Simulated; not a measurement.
## Electric field gradients in ZrO2

The cell is a computed structure from the Materials Project (it need not be an observed phase), its atoms then relaxed with PBE in this cell.

Space group P2_1/c (No. 14); a = 5.1540, b = 5.2281, c = 5.3297 Å, β = 99.44°.

| site | Wyckoff | site symmetry | x | y | z |
| --- | --- | --- | --- | --- | --- |
| Zr | 4e | 1 | 0.7234 | 0.9573 | 0.7904 |
| O5 | 4e | 1 | 0.0690 | 0.1661 | 0.8433 |
| O7 | 4e | 1 | 0.5514 | 0.2575 | 0.0215 |

One atom of each set is listed.

Method: Kohn–Sham DFT, r2SCAN, plane waves and PAW, scalar-relativistic, 500 eV cutoff, Γ-centred 5×5×5 k-points, Fermi–Dirac smearing 0.02 eV.

Conventions: |V_zz| ≥ |V_yy| ≥ |V_xx|, η = (V_xx − V_yy)/V_zz, C_Q = eQV_zz/h. ν_Q = 3|C_Q|/[2I(2I − 1)].

⁹¹Zr: I = 5/2, Q = -176.0 mb; ¹⁷O: I = 5/2, Q = -25.58 mb. Q values from Pyykkö, Mol. Phys. 116, 1328 (2018).

Q: What field gradients does the calculation give at each kind of site?

A: 

```csv
site,atoms,first shell,C_Q (MHz),η,ν_Q (MHz)
Zr,4,7 O at 2.05–2.26 Å,-23.3,0.08,3.50
O5,4,3 Zr at 2.05–2.17 Å,-0.669,0.73,0.100
O7,4,4 Zr at 2.16–2.26 Å,-0.707,0.78,0.106
```

Without spin–orbit coupling (the program notes it for Zr) the gradients can shift by some per cent, and by up to a factor of two, as the program warns.

Hardware: 1 thread of Arm Neoverse V1 (aarch64; 8 cores open to the job, memory cap 3.0 GiB, no GPU), a shared host with a load of 0.5 a core. Wall time 67 s, CPU time 67 s, peak memory 0.82 GiB.
